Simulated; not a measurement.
The system is Mo2C.

```
CELL_PARAMETERS angstrom
3.05605 0.00000 0.00000
-1.52802 2.64662 0.00000
0.00000 0.00000 4.63896
ATOMIC_POSITIONS crystal
Mo 0.66667 0.33333 0.75023
Mo 0.33333 0.66667 0.24977
C 0.00000 0.00000 0.50000
```

The cell comes from a database or a generator and needn't be the stable form of this composition.

Base run:

| Property | Result |
| --- | --- |
| Program | unnamed code |
| Functional | PBEsol |
| Potentials or basis | all-electron LAPW, non-relativistic |
| Cutoff | 304 eV |
| Density cutoff | 1214 eV |
| Basis error allowed | 0.002 eV/atom |
| k mesh | 10 × 10 × 6 |
| Occupations | fermi-dirac, width 0.05 eV |
| Spin | no spin polarisation |

Its results: pressure -1.6 GPa; largest force 0.106 eV/Å.

Question: The run is repeated on the same cell with these changes: potentials or basis from all-electron LAPW, non-relativistic to all-electron LAPW, scalar-relativistic. What comes out?

Answer: Pressure -5.8 GPa; largest force 0.124 eV/Å.

Caveats: relativity is left out, which matters for the heavier elements (some runs).

Not every run made on this cell is shown here.

Of two timed runs behind this (PBEsol band structure; inputs of 3 atoms), the shorter took 50 s of wall time and the longer 58 s, on 2 threads of AMD EPYC 7571. The hosts were shared, so the times are rough. The program was a development build.
